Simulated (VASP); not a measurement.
Crystal: InTe.

```
Te In
1.0
     0.00000    3.08000    3.08000
     3.08000    0.00000    3.08000
     3.08000    3.08000    0.00000
Te In
1 1
Cartesian
  3.0800 3.0800 3.0800
  0.0000 0.0000 0.0000
```

| Property | Result |
| --- | --- |
| Program | VASP 6.6.1 |
| Task | relaxation of cell and atoms |
| Functional | RPBE |
| Dispersion | D3 |
| Potentials or basis | VASP PAW PBE potentials, release 64 (Te, In_d) |
| Cutoff | 600 eV |
| k mesh | 8 × 8 × 8 |
| Occupations | fermi-dirac, width 0.05 eV |
| Spin | no spin polarisation |

At the start: pressure 3.0 GPa; volume 29.22 Å³/atom.

Task: How do energy, volume and symmetry change on relaxing?

Result: Over 3 steps the energy falls by 17.3 meV/atom and the volume is 31.20 Å³/atom (+6.8 %); space group Fm-3m (No. 225, to 0.05 Å).

Step by step:
| step | energy change (eV) | largest force (eV/Å) | pressure (GPa) | volume (Å³) |
| --- | --- | --- | --- | --- |
| 1 | 0.0000 | 0.0000 | 2.98 | 58.44 |
| 2 | -0.0336 | 0.0000 | -0.44 | 63.16 |
| 3 | -0.0346 | 0.0000 | 0.01 | 62.40 |

Final structure:
```
Te In
1.0
     0.00000    3.14811    3.14811
     3.14811    0.00000    3.14811
     3.14811    3.14811    0.00000
Te In
1 1
Direct
  0.50000 0.50000 0.50000
  0.00000 0.00000 0.00000
```

Caveat: the PAW data sets were made with another functional, which shifts forces and pressure a little; pairwise dispersion overbinds metals, which lowers pressure and volume.

The RPBE+D3 cell relaxation behind this (2 atoms in its input) took 51 s (wall time) on one MPI rank of AMD EPYC 9R45 (Zen 5). Launch command: `mpirun -np 1 vasp_std > vasp.out`. The host was shared with other jobs.
